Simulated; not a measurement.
Crystal: CaCl2 (Hydrophilite).

```
CELL_PARAMETERS angstrom
6.24000 0.00000 0.00000
0.00000 6.43000 0.00000
0.00000 0.00000 4.20000
ATOMIC_POSITIONS crystal
Ca 0.50000 0.50000 0.50000
Ca 0.00000 0.00000 0.00000
Cl 0.22500 0.82500 0.50000
Cl 0.77500 0.17500 0.50000
Cl 0.72500 0.67500 0.00000
Cl 0.27500 0.32500 0.00000
```

Base run:

- Program: an electronic-structure code
- Functional: PBE
- Potentials or basis: built-in PAW
- Cutoff: 420 eV (not typed: the program's choice for these potentials)
- k mesh: 5 × 4 × 6
- Occupations: fermi-dirac, width 0.05 eV
- Spin: no spin polarisation

Its results: band gap on the k mesh 5.40 eV, direct; pressure 0.8 GPa; largest force 0.168 eV/Å.

**Question.** The run is repeated on the same cell with these changes: functional from PBE to r2SCAN; cutoff from 420 eV (not typed: the program's choice for these potentials) to 500 eV (not typed: the program's choice for these potentials). What comes out?

**Answer.** Band gap on the k mesh 5.97 eV, direct; pressure 0.0 GPa; largest force 0.173 eV/Å.

r2SCAN gives the wider gap, since meta-GGAs in the generalised Kohn-Sham scheme recover part of the derivative discontinuity.

Caveats: the PAW data sets come from PBE, with cores solved anew for the run's functional, which leaves a small shift of forces and pressure (some runs).

Wall times with 6 atoms in the input: PBE band structure, 53 s; r2SCAN band structure, 2.3 min. They ran on 2 threads of Intel Xeon at 2.5 GHz (Skylake/Cascade Lake). Launch command: `dft run input.yaml --threads 2 --pin off --max-ram 5632MiB --backend cpu --events-out ev --progress --plain --runs-dir out`. Each time covers all that its run computed. The hosts were shared, and the program was a development build.
